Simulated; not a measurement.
# NaTiO2 (R-3m): notebook

One crystal, NaTiO2, is run at these levels: PBEsol; tasks: relaxation of cell and atoms.

Program: an electronic-structure code. These are calculated values, not measurements. Logs are shortened: lines on timing, memory, paths and dates and some standing lists are left out, and cuts for length are marked.

### 1 The structure

The structure is trigonal, space group R-3m (No. 166). The conventional cell has a = 3.013 Å, b = 3.013 Å, c = 16.197 Å, α = 90.00°, β = 90.00°, γ = 120.00°. Ti (site symmetry -3m) is surrounded by 6 O at 2.07 Å. Na (site symmetry -3m) has 6 O at 2.35 Å as nearest neighbours. Around O (site symmetry 3m) lie 3 Ti at 2.07 Å and 3 Na at 2.35 Å.

The cell comes from a database or a generator and needn't be the stable form of this composition.

### 2 Relaxation of cell and atoms, PBEsol

input.yaml

```yaml
crystal:
  lattice:
    - [1.50659145, 0.8698309792, 5.3990454898]
    - [-1.50659145, 0.8698309792, 5.3990454898]
    - [0.0, -1.7396619584, 5.3990454898]
  atoms:
    - { symbol: Ti, position: [0.5, 0.5, 0.5] }
    - { symbol: Na, position: [0.0, 0.0, 0.0] }
    - { symbol: O, position: [0.23619639, 0.23619639, 0.23619639] }
    - { symbol: O, position: [0.76380361, 0.76380361, 0.76380361] }
hamiltonian:
  xc: pbesol
  pseudopotentials: { kind: paw }
kpoints:
  mp_grid: { grid: [10, 10, 10] }
scf:
  occupations: { method: fermi_dirac, width: 0.05 }
output:
  forces: true
  stress: true
  eigenvalues: true
relax:
  f_tol: 0.01
  max_steps: 40
  cell: { stress_tol: 0.05 }
```

Potentials or basis: built-in PAW.

Run with:

```bash
$ dft run input.yaml --threads 2 --pin off --max-ram 5632MiB --backend cpu --events-out ev --progress --plain --runs-dir out
```

The log of the run:

```text
Warning: RAYON_NUM_THREADS=2 ignored (pool sized by the plan → 2); use --threads N
basis.fft_grid_basis auto: the FFT boxes are laid along the combinations [[1, 0, -1], [0, 1, -1], [0, 0, 1]] of the cell's own vectors, 3.013, 3.013 and 5.672 Å long. The dense box has 24×24×40 points. Along the cell's own vectors, as sized, it would have 40×40×40, 2.78 times as many. Of the 12 symmetry operations that the crystal satisfies within crystal.symmetry.tolerance (time reversal apart; of a slab, those that keep its plane) the dense box along the cell's own vectors carries 12, and the one as laid loses 8 of those. basis.fft_grid_basis: typed keeps the cell's own vectors: state it where this run's energies or levels are differenced outside the engine with another run's, or held beside a run that keeps those vectors.
Engine: dft, x86_64-unknown-linux-gnu
Pseudopotentials: kind: paw
Pseudopotential: Ti, paw, valence charge 12, recommended cutoff 420 eV (normal), Ti.paw
Pseudopotential: Na, paw, valence charge 9, recommended cutoff 420 eV (normal), Na.paw
Pseudopotential: O, paw, valence charge 6, recommended cutoff 420 eV (normal), O.paw
Functional definition: PBEsol
  exchange = pbesol_x
  correlation = pbesol_c
Crystal: 4 atoms, lattice volume = 42.452 Å³
Basis set: ecut = 420 eV, 799 PW (Γ), FFT grids on a1−a3, a2−a3, a3, exchange–correlation on 48×48×80 points (8 copies of the dense FFT grid, shifted against one another)
Bands: 21, of which v1, the nominal top of the filled ones, is band 17 counted from 1 (16 counted from 0)
Symmetry: 12 space group operations
Space group: R-3m (ITA 166), of the structure as read, at distance tolerance 3.5e-5 Å
k-points: 116 of 1000
Non-local potential: Ti, projectors of the file, l = 0: 3, l = 1: 2, l = 2: 3, l = 3: 1
Non-local potential: Na, projectors of the file, l = 0: 3, l = 1: 2, l = 2: 1
Non-local potential: O, projectors of the file, l = 0: 2, l = 1: 2, l = 2: 1
PAW form: soft (Blöchl's): semilocal exchange-correlation on the pseudo side does not see the compensation charge
PAW frozen core: Ti, regenerated for the run's functional, and the local potential with it (the file was generated under x = pbe(κ = 0.804, μ = 0.2195149727645171), c = pbe(β = 0.06672455060314922))
PAW frozen core: Na, regenerated for the run's functional, and the local potential with it (the file was generated under x = pbe(κ = 0.804, μ = 0.2195149727645171), c = pbe(β = 0.06672455060314922))
PAW frozen core: O, regenerated for the run's functional, and the local potential with it (the file was generated under x = pbe(κ = 0.804, μ = 0.2195149727645171), c = pbe(β = 0.06672455060314922))
PAW one-centre angular grid: Ti, 590 points (default); XC on 64 Gauss nodes
PAW one-centre angular grid: Na, 110 points (default); XC on 64 Gauss nodes
PAW one-centre angular grid: O, 110 points (default); XC on 64 Gauss nodes
Initial density: superposition of atomic densities (neutral atoms: chi_scale 0, normalization atom), corrected by the library's trained network
Initial wavefunctions: pseudopotential atomic-orbital guess
Functional: x = pbesol(κ = 0.804, μ = 0.12345679012345678), c = pbesol(β = 0.046)
SCF iter   1: F=—  HF=-5076.456830 eV  |F-HF|=—  |Δ(HF+E_count)|=         —  Δρ=1.68e-2  dr2=9.69e-2  ethr=1.77e-3  ⟨swp⟩=5.4  Hψ=9759  notcnv=0
preconditioner: auto → LDOS  [metal: Δε(μ)=0.009 eV  Ē_g=14.508 eV  σ=0.050 eV  W_gap=0.04  n_scr=16 (ndim 8)  ℏωp=27.3 eV  f_vac=0.034  D(μ)=2.32/eV (n_scr^D=28)  β→1.0]
SCF iter   2: F=—  HF=-5076.443937 eV  |F-HF|=—  |Δ(HF+E_count)|=   1.29e-2  Δρ=1.29e-2  dr2=4.33e-2  ethr=2.94e-4  ⟨swp⟩=2.0  Hψ=4872  notcnv=0
[... 67 lines left out ...]
basis re-selected at this cell: Δ(F+E_penalty+E_count) = +2.465e-4 eV, ΔP = -0.005 GPa vs the last step (what re-selecting the basis moved, of the pressure what is left beyond the Pulay correction that the steps carried, after the strain that the cell walked since its last selection, with what the two solves' SCF thresholds leave and, on support functions, any second-order correction that the steps lacked; it is no measure of the basis error at this ecutwfc). This SCF's stress stands 3.04e-2 GPa from its target on what of the cell is left free (relax.cell.stress_tol is 5.00e-2 GPa) and its largest allowed force component is 5.57e-3 eV/Å (relax.f_tol is 1.00e-2 eV/Å): within both
SCF converged after 5 iterations
Free energy (F): -5076.466967 eV
Harris-Foulkes:  -5076.466967 eV  (|F-HF|=4.55e-12)
Internal energy: -5076.450851 eV  (E = F + TS)
E sigma→0 (E₀):  -5076.458909 eV
Entropy (-TS):   -0.016115 eV (-4.029 meV/atom)
Fermi energy:    12.050698 eV
--- Per-component energies (eV) ---
  E_band       = -323.711552
  E_kinetic    = 746.847213
  E_local      = -2480.191793  (includes V_loc(G=0)·N_el)
  E_nonlocal   = 220.216289
  E_hartree    = 915.138701
  E_xc         = -283.649430
  E_vxc        = -362.029486  (∫ρ·V_xc dr)
  E_paw        = -1579.554507  (= ΣΔE_a)
  E_vpaw       = -278.836159  (= ΣTr[D̂ρ^β])
  E_aug_tail   = 0.005073  (compensation charges beyond the density's cutoff)
  E_ewald      = -2615.527051
  E_core_change = 0.264654  (= ΣΔE_core)
  E_smearing   = -0.016115  (= −TS)
  E_closure    = 0.000000  (closes the sum)
  Σ components = -5076.466967   (vs F -5076.466967, Δ=0.00e0)
--- Forces (eV/Å), atoms counted from 1 ---
  atom   1  Ti     0.00000000     0.00000000    -0.00000000
  atom   2  Na     0.00000000     0.00000000     0.00000000
  atom   3  O      0.00000000     0.00000000    -0.00556862
  atom   4  O     -0.00000000     0.00000000     0.00556862
  max |Σ_I F_I| component: 8.67e-19 eV/Å
--- Stress (GPa, compression-positive) ---
       -0.030386       0.000000       0.000000
        0.000000      -0.030386      -0.000000
        0.000000      -0.000000      -0.013633
  P = ⅓ Tr σ = -0.0248 GPa (-0.248 kbar)
--- Band table (eV; the first three rows and the last of 116) ---
  k-point 0: bands = ["-45.9762", "-40.2618", "-22.3842", "-22.1372", "-22.1372", "-12.4292", "-12.2612", "-12.2612", "-8.5230", "-7.1790", "4.1460", "6.2010", "6.2010", "7.6921", "8.3485", "8.3485", "12.2933", "12.2933", "12.6928", "14.1697", "15.1380"]
  k-point 1: bands = ["-45.9684", "-40.2590", "-22.3691", "-22.1980", "-22.1490", "-12.4183", "-12.2940", "-12.2670", "-8.3996", "-7.2154", "4.3251", "5.9489", "6.2542", "7.8184", "7.8502", "8.1920", "12.2507", "12.4735", "12.7639", "14.5061", "15.0420"]
  k-point 2: bands = ["-45.9481", "-40.2515", "-22.3583", "-22.3250", "-22.1797", "-12.3914", "-12.3745", "-12.2821", "-8.0873", "-7.2976", "4.7714", "5.5858", "6.3662", "6.6959", "7.8705", "7.9286", "12.0442", "12.8759", "13.0297", "14.4962", "15.2245"]
  k-point 115: bands = ["-45.9762", "-40.2619", "-22.3831", "-22.1372", "-22.1372", "-12.4593", "-12.2613", "-12.2613", "-8.2663", "-7.4406", "4.9046", "6.2350", "6.2350", "6.4463", "8.2847", "8.2847", "12.3045", "12.3045", "12.9006", "15.1828", "15.1828"]
--- Relaxed structure (5 steps of the walk, 5 accepted, 2 SCFs on fresh bases) ---
  F+E_penalty+E_count = -5076.46696672 eV   max|allowed force component| = 5.569e-3 eV/Å   (the final SCF, on the basis selected at the relaxed cell)
  cell:  # Å, volume = 41.3723 Å³
    - [1.4763406751068457, 0.8523656861885311, 5.4795606572456865]
    - [-1.4763406751068457, 0.8523656861885311, 5.4795606572456865]
    - [4.5748402508191306e-33, -1.7047313723770623, 5.4795606572456865]
  atoms:
    - { symbol: Ti, position: [0.49999999999999983, 0.49999999999999983, 0.49999999999999983] }
    - { symbol: Na, position: [2.6775156819448936e-20, 2.677515681944925e-20, 2.6775156819448903e-20] }
    - { symbol: O, position: [0.23654899889862657, 0.23654899889862657, 0.23654899889862657] }
    - { symbol: O, position: [0.7634510011013733, 0.7634510011013733, 0.7634510011013733] }
```

Wall time 45 s (2 threads of AMD EPYC, shared host); peak memory 0.47 GiB.

Results:

- Free energy: -5076.4670 eV
- Relaxed volume: 10.34 Å³/atom
- Relaxed cell: a = 5.739 Å, b = 5.739 Å, c = 5.739 Å, α = 29.82°, β = 29.82°, γ = 29.82°
- Space group after relaxing (to 0.05 Å): R-3m (No. 166)
- Energy gained by relaxing: 8.9 meV/atom
- Ionic steps: 7
- Pressure after relaxing: 0.0 GPa
- Largest force after relaxing: 0.006 eV/Å
- Band gap on the k mesh: none (metal or under the smearing width)

Forces in eV/Å, atoms in the order of the input:
```
Ti   0.000  0.000  0.000
Na   0.000  0.000  0.000
O    0.000  0.000 -0.006
O    0.000  0.000  0.006
```

Step by step:
```csv
step,energy change (eV),largest force (eV/Å),volume (Å³)
1,0.0000,0.0313,42.45
2,-0.0328,0.1730,41.69
3,-0.0380,0.0114,41.50
4,-0.0383,0.0090,41.43
5,-0.0357,0.0084,41.43
6,-0.0359,0.0056,41.37
7,-0.0357,0.0056,41.37
```

Final structure:
```
CELL_PARAMETERS angstrom
1.47634 0.85237 5.47956
-1.47634 0.85237 5.47956
0.00000 -1.70473 5.47956
ATOMIC_POSITIONS crystal
Ti 0.50000 0.50000 0.50000
Na 0.00000 0.00000 0.00000
O 0.23655 0.23655 0.23655
O 0.76345 0.76345 0.76345
```

Caveat: the plane-wave basis is chosen anew once the cell has moved, so the energies of steps on either side of that aren't comparable; the pressure holds a Pulay correction of +0.6 GPa for the finite cutoff; an odd number of electrons without spin polarisation forces a metal; a magnetic or distorted state may lie lower; semilocal functionals often make such compounds metallic where correlation or magnetic order opens a gap, which also shifts bond lengths; the PAW data sets come from PBE, with cores solved anew for the run's functional, which leaves a small shift of forces and pressure.

(Continued in part 2 of 2.)
